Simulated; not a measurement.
**CsScCl₃, settings compared**

The command:

```bash
dft run input.yaml --threads 1 --pin off --max-ram 2560MiB --backend cpu --events-out ev --progress --plain --runs-dir out
```

input.yaml:

```yaml
crystal:
  lattice:
    - [7.436232, 0.0, 0.0]
    - [-3.718116, 6.439969, 0.0]
    - [0.0, 0.0, 6.115921]
  atoms:
    - { symbol: Cl, position: [0.1611, 0.8389, 0.25] }
    - { symbol: Cl, position: [0.3222, 0.1611, 0.75] }
    - { symbol: Cl, position: [0.1611, 0.3222, 0.25] }
    - { symbol: Cl, position: [0.8389, 0.1611, 0.75] }
    - { symbol: Cl, position: [0.6778, 0.8389, 0.25] }
    - { symbol: Cl, position: [0.8389, 0.6778, 0.75] }
    - { symbol: Sc, position: [0.0, 0.0, 0.0] }
    - { symbol: Sc, position: [0.0, 0.0, 0.5] }
    - { symbol: Cs, position: [0.3333, 0.6667, 0.75] }
    - { symbol: Cs, position: [0.6666, 0.3333, 0.25] }
  symmetry: { tolerance: 0.0003 }
kpoints:
  mp_grid: { grid: [3, 3, 3], shift: [0, 0, 0] }
magnetization:
  spin_polarized: false
scf:
  occupations: { method: fermi_dirac }
hamiltonian:
  pseudopotentials: { kind: paw }
  xc: pbe
basis:
  ecutwfc: 420
output:
  forces: true
  stress: true
  eigenvalues: true
```

Origin of the cell: a database entry, scaled a little.

The smearing width isn't typed, so it takes its default of 0.1 eV.

Output of this run (shortened):

```
SCF iter   1: F=—  HF=-22110.154733 eV  Δρ=8.97e-3  dr2=1.63e-1
SCF iter   2: F=—  HF=-22110.115342 eV  Δρ=3.41e-3  dr2=2.34e-2
SCF iter   3: F=—  HF=-22110.108149 eV  Δρ=7.59e-4  dr2=2.53e-3
SCF iter   4: F=—  HF=-22110.107802 eV  Δρ=2.89e-4  dr2=2.70e-4
SCF iter   5: F=—  HF=-22110.107752 eV  Δρ=7.26e-5  dr2=1.68e-5
SCF iter   6: F=—  HF=-22110.107678 eV  Δρ=1.75e-5  dr2=8.71e-7
SCF iter   7: F=-22110.107678 eV  HF=-22110.107678 eV  Δρ=5.91e-6  dr2=7.12e-8
SCF 1 converged in 7 iterations: F = -22110.107678 eV  dr2 = 7.12e-8
SCF converged after 7 iterations
Free energy (F): -22110.107678 eV
Harris-Foulkes:  -22110.107678 eV  (|F-HF|=1.02e-8)
Internal energy: -22109.990354 eV  (E = F + TS)
E sigma→0 (E₀):  -22110.049016 eV
Entropy (-TS):   -0.117324 eV (-11.732 meV/atom)
Fermi energy:    7.571473 eV
--- Per-component energies (eV) ---
  E_band       = -590.925015
  E_kinetic    = 1783.776133
  E_local      = -4857.840783  (includes V_loc(G=0)·N_el)
  E_nonlocal   = 398.809165
  E_hartree    = 1796.002776
  E_xc         = -1205.658963
  E_vxc        = -1250.776128  (∫ρ·V_xc dr)
  E_paw        = -16001.627900  (= ΣΔE_a)
  E_vpaw       = -256.894423  (= ΣTr[D̂ρ^β])
  E_aug_tail   = 0.000559  (compensation charges beyond the density's cutoff)
  E_ewald      = -4023.451340
  E_smearing   = -0.117324  (= −TS)
  Σ components = -22110.107678   (vs F -22110.107678, Δ=0.00e0)
--- Forces (eV/Å), atoms counted from 1 ---
  atom   1  Cl     0.118973    -0.068689     0.000000
  atom   2  Cl     0.118973     0.068689     0.000000
  atom   3  Cl     0.000000     0.137378     0.000000
[… 2 lines left out …]
  atom   6  Cl     0.000000    -0.137378     0.000000
  atom   7  Sc     0.000000     0.000000     0.000000
  atom   8  Sc     0.000000     0.000000     0.000000
  atom   9  Cs     0.000000     0.000000     0.000000
  atom  10  Cs     0.000000    -0.000000     0.000000
  max |Σ_I F_I| component: 5.80e-17 eV/Å
--- Stress (GPa, compression-positive) ---
        1.226149       0.000000       0.000000
        0.000000       1.226149       0.000000
        0.000000       0.000000       0.000994
  P = ⅓ Tr σ = 0.8178 GPa (8.178 kbar)
```

The same input was run again with these changes:

1. `scf.n_extra_bands` default → 16; `magnetization` { spin_polarized: false } → { spin_polarized: true } (starts: ferro); typed moments: Cl1 3, Cl2 3, Cl3 1, Cl4 3, Cl5 2, Cl6 2, Sc7 1, Sc8 1, Cs9 1, Cs10 1
2. `accuracy` default → medium; `basis.ecutrho_ratio` default → 9
3. `basis.ecutwfc` 420 → "29.4 Ry"
4. `total_charge` default → 1

```csv
run,end,SCF iterations,P (GPa),max force component (eV/Å),gap on mesh (eV),moment (μB),ΔE(σ→0) (meV/atom)
base,converged,7,0.82,0.137,–,–,0
1,converged,11,0.82,0.137,–,0.00,0.00
2,converged,7,0.82,0.137,–,–,0.00
3,converged,7,0.82,0.137,–,–,0.09
4,converged,8,–,0.392,–,–,–
```

Energies are compared only where functional, datasets, charge and starting cell are the same.

Caveats of the base run: the k mesh is coarse if the cell is a metal.

Run 1: a starting moment was lost; typed moments were cut to what the open shells hold.
Run 3: the cutoff lies below the datasets' advice.
Run 4: charged cell with a uniform background, whose pressure depends on convention; no moments, though an odd count or open d shells may carry them.

The base run took 5.2 s of wall time on 1 CPU thread(s) of a shared host, from the program's own first density.
